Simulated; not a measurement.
input.yaml

```yaml
crystal:
  lattice:
    - [0.0, 2.5920764692, 2.5920764692]
    - [2.5920764692, 0.0, 2.5920764692]
    - [2.5920764692, 2.5920764692, 0.0]
  atoms:
    - { symbol: Th, position: [0.0, 0.0, 0.0] }
hamiltonian:
  xc: rpbe
  pseudopotentials:
    kind: paw
    paw:
      Th: "pseudopotentials/Th.paw"
basis:
  ecutwfc: 420
  fft_grid_basis: typed
kpoints:
  mp_grid: { grid: [17, 17, 17], shift: [0, 0, 0] }
magnetization:
  spin_polarized: false
scf:
  occupations: { method: fermi_dirac, width: 0.1 }
```

Terminal output

```
Engine: dft, x86_64-unknown-linux-gnu
Pseudopotentials: kind: paw
Pseudopotential: Th, paw, valence charge 12, recommended cutoff 420 eV (normal) 
Functional definition: RPBE
  parameter kappa = 0.804
  parameter beta = 0.06672455060314922
  exchange = rpbe_x(kappa = kappa, mu = beta*pi^2/3)
  correlation = pbe_c(beta = beta)
Crystal: 1 atoms, lattice volume = 34.832 Å³
Basis set: ecut = 420 eV, 701 PW (Γ)
Bands: 10, of which v1, the nominal top of the filled ones, is band 6 counted from 1 (5 counted from 0)
Symmetry: 48 space group operations
Space group: Fm-3m (ITA 225), of the structure as read, at distance tolerance 3.3e-5 Å
k-points: 165 of 4913
Non-local potential: Th, projectors of the file, l = 0: 3, l = 1: 2, l = 2: 2, l = 3: 3
PAW form: soft (Blöchl's): semilocal exchange-correlation on the pseudo side does not see the compensation charge
PAW frozen core: Th, regenerated for the run's functional, and the local potential with it (the file was generated under x = pbe(κ = 0.804, μ = 0.2195149727645171), c = pbe(β = 0.06672455060314922))
PAW one-centre angular grid: Th, 590 points (default); XC on 64 Gauss nodes
Initial density: superposition of atomic densities (neutral atoms: chi_scale 0, normalization atom), corrected by the library's trained network
Initial wavefunctions: pseudopotential atomic-orbital guess
Functional: x = rpbe, c = pbe(β = 0.06672455060314922)
SCF iter   1: F=—  HF=-13251.814626 eV  |F-HF|=—  |Δ(HF+E_count)|=         —  Δρ=4.75e-3  dr2=3.57e-3  ethr=1.77e-3  ⟨swp⟩=3.8  Hψ=8062  notcnv=0
SCF iter   2: F=—  HF=-13251.815937 eV  |F-HF|=—  |Δ(HF+E_count)|=   1.31e-3  Δρ=2.77e-3  dr2=1.27e-3  ethr=2.97e-5  ⟨swp⟩=1.6  Hψ=3163  notcnv=0
SCF iter   3: F=—  HF=-13251.816548 eV  |F-HF|=—  |Δ(HF+E_count)|=   6.11e-4  Δρ=1.89e-4  dr2=7.21e-6  ethr=1.06e-5  ⟨swp⟩=2.9  Hψ=2866  notcnv=0
SCF iter   4: F=—  HF=-13251.816558 eV  |F-HF|=—  |Δ(HF+E_count)|=   9.87e-6  Δρ=5.05e-5  dr2=1.06e-6  ethr=6.00e-8  ⟨swp⟩=2.0  Hψ=2490  notcnv=0
iter 5 did not close the SCF: its close was put off for the readings that it lacked (scf_convergence_deferred on its scf_iter line)
SCF iter   5: F=-13251.816558 eV  HF=-13251.816558 eV  |F-HF|=6.17e-9  |Δ(HF+E_count)|=   3.69e-7  Δρ=9.63e-6  dr2=2.87e-8  ethr=8.84e-9  ⟨swp⟩=2.0  Hψ=2626  notcnv=0
SCF iter   6: F=-13251.816558 eV  HF=-13251.816558 eV  |F-HF|=1.31e-10  |Δ(HF+E_count)|=   2.31e-9  Δρ=1.62e-6  dr2=3.10e-10  ethr=2.39e-10  ⟨swp⟩=1.0  Hψ=5032  notcnv=0
SCF 1 converged in 6 iterations: F = -13251.816558 eV  dr2 = 3.10e-10
SCF converged after 6 iterations
Free energy (F): -13251.816558 eV
Harris-Foulkes:  -13251.816558 eV  (|F-HF|=1.31e-10)
Internal energy: -13251.763714 eV  (E = F + TS)
E sigma→0 (E₀):  -13251.790136 eV
Entropy (-TS):   -0.052844 eV (-52.844 meV/atom)
Fermi energy:    14.424274 eV
--- Per-component energies (eV) ---
  E_band       = -15.637440
  E_kinetic    = 223.474983
  E_local      = -348.477859  (includes V_loc(G=0)·N_el)
  E_nonlocal   = 158.149650
  E_hartree    = 86.480373
  E_xc         = -387.926552
  E_vxc        = -175.679045  (∫ρ·V_xc dr)
  E_paw        = -12066.503663  (= ΣΔE_a)
  E_vpaw       = -46.066057  (= ΣTr[D̂ρ^β])
  E_aug_tail   = -0.000000  (compensation charges beyond the density's cutoff)
  E_ewald      = -916.922788
  E_core_change = -0.037858  (= ΣΔE_core)
  E_smearing   = -0.052844  (= −TS)
  E_closure    = 0.000000  (closes the sum)
  Σ components = -13251.816558   (vs F -13251.816558, Δ=0.00e0)
```

Time and hardware: the run behind this took 0.82 s of wall time on 4 threads (processor not recorded). The program was a development build.
